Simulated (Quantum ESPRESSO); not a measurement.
# BiO (R3m) in Quantum ESPRESSO: reference runs

Reference runs on BiO: the cell as given.

Program: Quantum ESPRESSO 7.5. These are calculated values, not measurements. Logs are shortened: lines on timing, memory, paths and dates and some standing lists are left out, and cuts for length are marked.

### 1 The crystal as given

The structure is trigonal, space group R3m (No. 160). Conventional cell: a = 4.000 Å, b = 4.000 Å, c = 9.367 Å, α = 90.00°, β = 90.00°, γ = 120.00°. Around Bi (site symmetry 3m) lie 4 O at 2.41 to 2.44 Å. O (site symmetry 3m) has 4 Bi at 2.41 to 2.44 Å as nearest neighbours.

The cell comes from a database or a generator and needn't be the stable form of this composition.

### 2 Single point, PBE

pw.in reads:

```
&CONTROL
  calculation = 'scf'
  prefix = 'pwscf'
  outdir = './tmp'
  pseudo_dir = './pseudo'
  tprnfor = .true.
  tstress = .true.
  disk_io = 'low'
/
&SYSTEM
  ibrav = 0
  celldm(1) = 8
  nat = 2
  ntyp = 2
  ecutwfc = 55
  ecutrho = 440
  nbnd = 17
  occupations = 'smearing'
  smearing = 'fd'
  degauss = 0.00367493
/
&ELECTRONS
  conv_thr = 4d-10
  electron_maxstep = 120
  mixing_beta = 0.5
/
ATOMIC_SPECIES
Bi   208.9804 Bi_pbe_v1.uspp.F.UPF
O     15.9990 O.pbe-n-kjpaw_psl.0.1.UPF
CELL_PARAMETERS alat
  0.4724075653426   0.2727446350226   0.7375432613283
 -0.4724075653426   0.2727446350226   0.7375432613283
  0.0000000000000  -0.5454892700451   0.7375432613283
ATOMIC_POSITIONS crystal
Bi     0.0072720000    0.0072720000    0.0072720000
O      0.2677280000    0.2677280000    0.2677280000
K_POINTS automatic
8 8 8 0 0 0
```

pp_density.in reads:

```
&INPUTPP
  prefix = 'pwscf'
  outdir = './tmp'
  filplot = 'density.dat'
  plot_num = 0
/
&PLOT
  nfile = 1
  filepp(1) = 'density.dat'
  iflag = 3
  output_format = 6
  fileout = 'density.cube'
/
```

pp_potential.in reads:

```
&INPUTPP
  prefix = 'pwscf'
  outdir = './tmp'
  filplot = 'potential.dat'
  plot_num = 11
/
&PLOT
  nfile = 1
  filepp(1) = 'potential.dat'
  iflag = 3
  output_format = 6
  fileout = 'potential.cube'
/
```

Potentials or basis: SSSP 1.3 efficiency PBE.

On the command line:

```
OMP_NUM_THREADS=1 mpirun -n 2 pw.x -nk 2 -in pw.in > pw.out
OMP_NUM_THREADS=1 mpirun -n 1 pp.x -in pp_density.in > pp_density.out
OMP_NUM_THREADS=1 mpirun -n 1 pp.x -in pp_potential.in > pp_potential.out
```

pw.out:

```text
This program is part of the open-source Quantum ESPRESSO suite
     for quantum simulation of materials; please cite
         "P. Giannozzi et al., J. Phys.:Condens. Matter 21 395502 (2009);
         "P. Giannozzi et al., J. Phys.:Condens. Matter 29 465901 (2017);
         "P. Giannozzi et al., J. Chem. Phys. 152 154105 (2020);
     in publications or presentations arising from this work. More details at

     file O.pbe-n-kjpaw_psl.0.1.UPF: wavefunction(s)  2P renormalized
     Message from routine setup:
     using ibrav=0 with symmetry is DISCOURAGED, use correct ibrav instead
[... 6 lines left out ...]
     --------------------
     sticks:   dense  smooth     PW     G-vecs:    dense   smooth      PW
     Sum        1673     833    257                45513    16077    2793

     Using Slab Decomposition

     bravais-lattice index     =            0
     lattice parameter (alat)  =       8.0000  a.u.
     unit-cell volume          =     291.9320 (a.u.)^3
     number of atoms/cell      =            2
     number of atomic types    =            2
     number of electrons       =        21.00
     number of Kohn-Sham states=           17
     kinetic-energy cutoff     =      55.0000  Ry
     charge density cutoff     =     440.0000  Ry
     scf convergence threshold =      4.0E-10
     mixing beta               =       0.5000
     number of iterations used =            8  plain     mixing
     Exchange-correlation= SLA  PW   PBX  PBC
                           (   1   4   3   4   0   0   0)

     celldm(1)=   8.000000  celldm(2)=   0.000000  celldm(3)=   0.000000
     celldm(4)=   0.000000  celldm(5)=   0.000000  celldm(6)=   0.000000

     crystal axes: (cart. coord. in units of alat)
               a(1) = (   0.472408   0.272745   0.737543 )
               a(2) = (  -0.472408   0.272745   0.737543 )
               a(3) = (   0.000000  -0.545489   0.737543 )

     reciprocal axes: (cart. coord. in units 2 pi/alat)
               b(1) = (  1.058408  0.611072  0.451951 )
               b(2) = ( -1.058408  0.611072  0.451951 )
               b(3) = ( -0.000000 -1.222144  0.451951 )

     PseudoPot. # 1 for Bi read from file:
     Bi_pbe_v1.uspp.F.UPF
     Pseudo is Ultrasoft + core correction, Zval = 15.0
     Generated by new atomic code, or converted to UPF format
     Using radial grid of  899 points,  6 beta functions with:
                l(1) =   0
                l(2) =   0
                l(3) =   1
                l(4) =   1
                l(5) =   2
                l(6) =   2
     Q(r) pseudized with  6 coefficients,  rinner =    1.000   1.000   1.000
                                                       1.000   1.000

     PseudoPot. # 2 for O  read from file:
     O.pbe-n-kjpaw_psl.0.1.UPF
     Pseudo is Projector augmented-wave + core cor, Zval =  6.0
     Generated using "atomic" code by A. Dal Corso  v.5.0.99 svn rev. 10869
     Shape of augmentation charge: BESSEL
     Using radial grid of 1095 points,  4 beta functions with:
                l(1) =   0
                l(2) =   0
                l(3) =   1
                l(4) =   1
     Q(r) pseudized with 0 coefficients

     atomic species   valence    mass     pseudopotential
     Bi               15.00   208.98040     Bi( 1.00)
     O                 6.00    15.99900     O ( 1.00)

      6 Sym. Ops. (no inversion) found

   Cartesian axes

     site n.     atom                  positions (alat units)
         1        Bi     tau(   1) = (   0.0000000   0.0000000   0.0160902  )
         2        O      tau(   2) = (  -0.0000000   0.0000000   0.5923829  )

     number of k points=    65  Fermi-Dirac smearing, width (Ry)=  0.0037
                       cart. coord. in units 2pi/alat
        k(    1) = (   0.0000000   0.0000000   0.0000000), wk =   0.0039062
        k(    2) = (  -0.0000000  -0.1527681   0.0564939), wk =   0.0234375
        k(    3) = (  -0.0000000  -0.3055361   0.1129877), wk =   0.0234375
        k(    4) = (  -0.0000000  -0.4583042   0.1694816), wk =   0.0234375
        k(    5) = (   0.0000000   0.6110722  -0.2259754), wk =   0.0117188
        k(    6) = (  -0.1323010  -0.0763840   0.1129877), wk =   0.0234375
[... 57 lines left out ...]
        k(   64) = (   0.9261071   0.3819201  -0.2259754), wk =   0.0234375
        k(   65) = (   0.0000000   0.0000000  -0.6779263), wk =   0.0039062

     Dense  grid:    45513 G-vectors     FFT dimensions: (  50,  50,  50)

     Smooth grid:    16077 G-vectors     FFT dimensions: (  36,  36,  36)

     Check: negative core charge=   -0.000002

     Initial potential from superposition of free atoms

     starting charge      20.0000, renormalised to      21.0000

     negative rho (up, down):  4.304E-02 0.000E+00
     Starting wfcs are   13 randomized atomic wfcs +    4 random wfcs
     Checking if some PAW data can be deallocated...

     Self-consistent Calculation

     iteration #  1     ecut=    55.00 Ry     beta= 0.50
     Davidson diagonalization with overlap
     ethr =  1.00E-02,  avg # of iterations =  5.9

     negative rho (up, down):  3.965E-02 0.000E+00

     total energy              =    -226.68633655 Ry
     estimated scf accuracy    <       0.60653190 Ry

     iteration #  2     ecut=    55.00 Ry     beta= 0.50
     Davidson diagonalization with overlap
     ethr =  2.89E-03,  avg # of iterations =  2.0

     negative rho (up, down):  4.032E-02 0.000E+00

     total energy              =    -226.75310267 Ry
     estimated scf accuracy    <       0.54946228 Ry
[... 64 lines left out ...]
     iteration # 10     ecut=    55.00 Ry     beta= 0.50
     Davidson diagonalization with overlap
     ethr =  6.38E-12,  avg # of iterations =  3.4

     negative rho (up, down):  4.050E-02 0.000E+00

     total energy              =    -226.87155952 Ry
     estimated scf accuracy    <          4.8E-10 Ry

     iteration # 11     ecut=    55.00 Ry     beta= 0.50
     Davidson diagonalization with overlap
     ethr =  2.30E-12,  avg # of iterations =  2.0

     negative rho (up, down):  4.050E-02 0.000E+00

     End of self-consistent calculation

          k = 0.0000 0.0000 0.0000 (  2029 PWs)   bands (ev):

   -13.8384 -13.8384 -13.8197 -13.8015 -13.8015  -9.6067  -0.3140   5.6875
     5.6875   5.9449  12.1491  12.1491  12.4483  15.3923  20.0257  20.0257
    20.4355

          k =-0.0000-0.1528 0.0565 (  2018 PWs)   bands (ev):

   -13.8470 -13.8346 -13.8168 -13.8014 -13.8002  -9.5166  -0.4668   5.6031
     5.7080   5.8682  11.3255  12.2861  12.4709  16.5091  19.4331  19.5348
    20.0127

          k =-0.0000-0.3055 0.1130 (  2011 PWs)   bands (ev):

   -13.8695 -13.8290 -13.8153 -13.7975 -13.7896  -9.2856  -0.8516   5.4122
     5.6486   5.7032  10.4590  12.5357  12.5741  17.0781  19.0418  19.7099
    20.1368

          k =-0.0000-0.4583 0.1695 (  2005 PWs)   bands (ev):
[... 131 lines left out ...]
          k = 0.0000 0.6111-0.0565 (  2012 PWs)   bands (ev):

   -13.9030 -13.8207 -13.8180 -13.7832 -13.7767  -8.8869  -1.4208   4.6104
     5.0311   6.3727  10.3217  11.7758  12.9124  17.3213  19.0683  19.5877
    21.5323

          k = 0.0000 0.4583-0.0000 (  2006 PWs)   bands (ev):

   -13.8927 -13.8190 -13.8152 -13.7877 -13.7864  -9.0552  -1.1918   4.9434
     5.0569   6.3831  10.2227  12.0141  12.8074  17.1870  19.0412  20.0562
    21.3380

          k = 0.0000 0.3055 0.0565 (  2007 PWs)   bands (ev):

   -13.8740 -13.8209 -13.8114 -13.7999 -13.7941  -9.3039  -0.8088   5.2265
     5.3839   6.2568  10.3659  12.3804  12.5673  17.2704  18.3561  20.4929
    21.1994

          k =-0.1323-0.0764 0.2825 (  2011 PWs)   bands (ev):

   -13.8704 -13.8198 -13.8167 -13.8041 -13.7908  -9.2892  -0.6768   5.2215
     5.2801   6.1671  10.2353  12.4066  12.4176  17.0845  18.1725  20.6198
    21.0042

          k =-0.1323-0.2292 0.3390 (  2008 PWs)   bands (ev):

   -13.8919 -13.8168 -13.8107 -13.8013 -13.7811  -9.0939  -0.9474   4.7084
     5.1505   6.5059   9.7966  12.1168  12.7215  16.7484  18.8983  20.3350
    21.9448

          k =-0.1323 0.8402-0.0565 (  2019 PWs)   bands (ev):
[... 59 lines left out ...]
          k = 0.6615 0.2292-0.3390 (  2014 PWs)   bands (ev):

   -13.9405 -13.8227 -13.7894 -13.7801 -13.7660  -8.6828  -1.4652   4.1379
     4.3907   7.5130   8.7368  12.2502  13.0630  15.3360  19.4472  21.8900
    23.2531

          k = 0.6615 0.0764-0.2825 (  2025 PWs)   bands (ev):

   -13.9230 -13.8187 -13.7997 -13.7914 -13.7672  -8.7195  -1.4751   3.8392
     4.6776   7.5472   9.5857  11.4190  12.9651  16.0421  20.1202  20.6233
    22.8033

          k = 0.6615-0.0764-0.2260 (  2022 PWs)   bands (ev):

   -13.9092 -13.8230 -13.8056 -13.7943 -13.7689  -8.8046  -1.4621   3.9502
     5.0784   7.0209  10.2078  11.3992  12.8288  16.8349  19.3216  20.3075
    22.2888

          k = 0.5292 0.3055-0.2825 (  2007 PWs)   bands (ev):

   -13.9427 -13.8232 -13.7836 -13.7757 -13.7731  -8.7249  -1.4469   4.3943
     4.4283   7.2632   8.6005  12.6387  13.1693  15.0494  19.1790  22.7621
    23.5764

          k = 0.5292 0.1528-0.2260 (  2013 PWs)   bands (ev):

   -13.9258 -13.8192 -13.7945 -13.7865 -13.7733  -8.8150  -1.3799   4.2434
     4.7207   7.2663   9.0993  12.1799  12.9929  15.7127  19.6057  21.3294
    23.3280

          k = 0.3969 0.2292-0.1695 (  2015 PWs)   bands (ev):
[... 11 lines left out ...]
          k =-0.0000-0.1528 0.3955 (  1998 PWs)   bands (ev):

   -13.8801 -13.8222 -13.8218 -13.7970 -13.7823  -9.1145  -0.8435   4.7179
     5.3738   6.0402  10.2788  11.9756  12.4923  17.4980  18.6806  19.1649
    21.6742

          k = 0.0000 0.9166-0.0000 (  2009 PWs)   bands (ev):

   -13.8972 -13.8189 -13.8085 -13.7984 -13.7801  -8.9134  -1.1342   4.1272
     5.1466   6.6150  10.2927  11.2338  12.7685  17.7290  18.8877  19.5469
    22.0076

          k = 0.0000 0.7638 0.0565 (  2008 PWs)   bands (ev):

   -13.9102 -13.8153 -13.8019 -13.7896 -13.7849  -8.7803  -1.3698   3.9604
     4.8790   6.9581  10.3348  10.9456  12.9742  16.8893  19.8021  20.0739
    22.2735

          k = 0.0000 0.6111 0.1130 (  2010 PWs)   bands (ev):

   -13.9175 -13.8148 -13.7993 -13.7865 -13.7824  -8.8080  -1.4031   4.2521
     4.7189   7.0314   9.7163  11.6494  13.0367  16.2334  19.9587  20.9436
    22.0085

          k =-0.1323-0.0764 0.4520 (  2000 PWs)   bands (ev):

   -13.8928 -13.8230 -13.8201 -13.7913 -13.7765  -9.0257  -0.9226   4.7132
     5.0472   6.1147  10.1203  12.0992  12.4817  16.9513  18.5377  20.3905
    21.4827

          k =-0.1323 0.9930 0.0565 (  1991 PWs)   bands (ev):

   -13.9064 -13.8211 -13.8113 -13.7894 -13.7748  -8.8726  -1.1181   4.1618
     4.9031   6.6460  10.0170  11.5158  12.7334  16.9506  19.1068  20.2513
    22.2170

          k =-0.1323 0.8402 0.1130 (  2005 PWs)   bands (ev):
[... 59 lines left out ...]
          k = 0.9261 0.3819-0.2260 (  1994 PWs)   bands (ev):

   -13.9118 -13.8237 -13.8115 -13.7842 -13.7724  -8.7756  -1.1897   3.9279
     4.8008   6.6662  10.3536  11.1468  12.7196  17.0426  19.0200  20.4031
    22.2718

          k = 0.0000 0.0000-0.6779 (  1970 PWs)   bands (ev):

   -13.9043 -13.8299 -13.8299 -13.7707 -13.7707  -8.8775  -1.0505   4.8987
     5.1605   5.1605  10.4562  12.3366  12.3366  16.3860  19.7336  19.7336
    20.5777

     the Fermi energy is    10.0695 ev

!    total energy              =    -226.87155952 Ry
     estimated scf accuracy    <          2.5E-10 Ry
     smearing contrib. (-TS)   =      -0.00081358 Ry
     internal energy E=F+TS    =    -226.87074594 Ry

     The total energy is F=E-TS. E is the sum of the following terms:
     one-electron contribution =     -62.75997725 Ry
     hartree contribution      =      44.79297697 Ry
     xc contribution           =     -71.96145438 Ry
     ewald contribution        =    -127.40135491 Ry
     one-center paw contrib.   =      -9.54093638 Ry

     convergence has been achieved in  11 iterations

     negative rho (up, down):  4.050E-02 0.000E+00

     Forces acting on atoms (cartesian axes, Ry/au):

     atom    1 type  1   force =     0.00000000   -0.00000000    0.00056757
     atom    2 type  2   force =    -0.00000000    0.00000000   -0.00056757

     Total force =     0.000803     Total SCF correction =     0.000001

     Computing stress (Cartesian axis) and pressure

     negative rho (up, down):  4.050E-02 0.000E+00
          total   stress  (Ry/bohr**3)                   (kbar)     P=        2.03
   0.00001412   0.00000000  -0.00000000            2.08        0.00       -0.00
   0.00000000   0.00001412  -0.00000000            0.00        2.08       -0.00
  -0.00000000  -0.00000000   0.00001317           -0.00       -0.00        1.94

=------------------------------------------------------------------------------=
   JOB DONE.
=------------------------------------------------------------------------------=
```

Run time: 30 s. Hardware: 2 MPI ranks of Intel Xeon Platinum 8259CL at 2.50GHz (Skylake/Cascade Lake), shared host; peak memory 0.32 GiB.

What came out:

```
Free energy            : -3086.7448 eV
Pressure               : 0.2 GPa
Largest force          : 0.015 eV/Å
Band gap on the k mesh : none (metal or under the smearing width)
```

Forces on the atoms (eV/Å):
```
Bi   0.000  0.000  0.015
O    0.000  0.000 -0.015
```

Caveat: spin-orbit coupling is left out, which moves the levels of the heavy elements; an odd number of electrons without spin polarisation forces a metal; a magnetic or distorted state may lie lower.
